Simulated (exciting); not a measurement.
IrPt, 2 atoms in the cell. It takes space group R-3m (No. 166, trigonal). Conventional cell: a = 2.785 Å, b = 2.785 Å, c = 13.499 Å, α = 90.00°, β = 90.00°, γ = 120.00°. Around Pt (site symmetry -3m) lie 6 Ir at 2.77 Å and 6 Pt at 2.78 Å. Around Ir (site symmetry -3m) lie 6 Pt at 2.77 Å and 6 Ir at 2.78 Å. The cell comes from a database or a generator and needn't be the stable form of this composition.

* Program: exciting sodium
* Task: single point
* Functional: PBEsol
* Potentials or basis: all-electron LAPW+lo, shipped species files, valence relativity iora*
* rgkmax: 9
* k mesh: 11 × 11 × 11
* Occupations: fermi-dirac, width 0.05 eV
* Spin: no spin polarisation
* gmaxvr (cutoff of density and potential): 14 1/bohr
* lmaxapw (and lmaxmat): 10
* lmaxvr: 8
* nempty: 18
* Valence relativity: iora*
* epsengy: 1e-05 Ha
* epspot: 1e-05 Ha
* maxscl: 60
* Muffin-tin radii: Pt 2.3, Ir 2.3 bohr

Potentials or basis: all-electron LAPW+lo, shipped species files, valence relativity iora*.

Run with:

```bash
$ OMP_NUM_THREADS=1 exciting_smp
```

Hardware: 1 thread of Intel(R) Xeon(R) 6975P-C (Granite Rapids) (shared host).

Estimate the wall time of this run.

It took 3.5 min on 1 thread of Intel(R) Xeon(R) 6975P-C (Granite Rapids) (shared host), peak memory 0.15 GiB. Counts: scf iterations 19, plane waves 221.
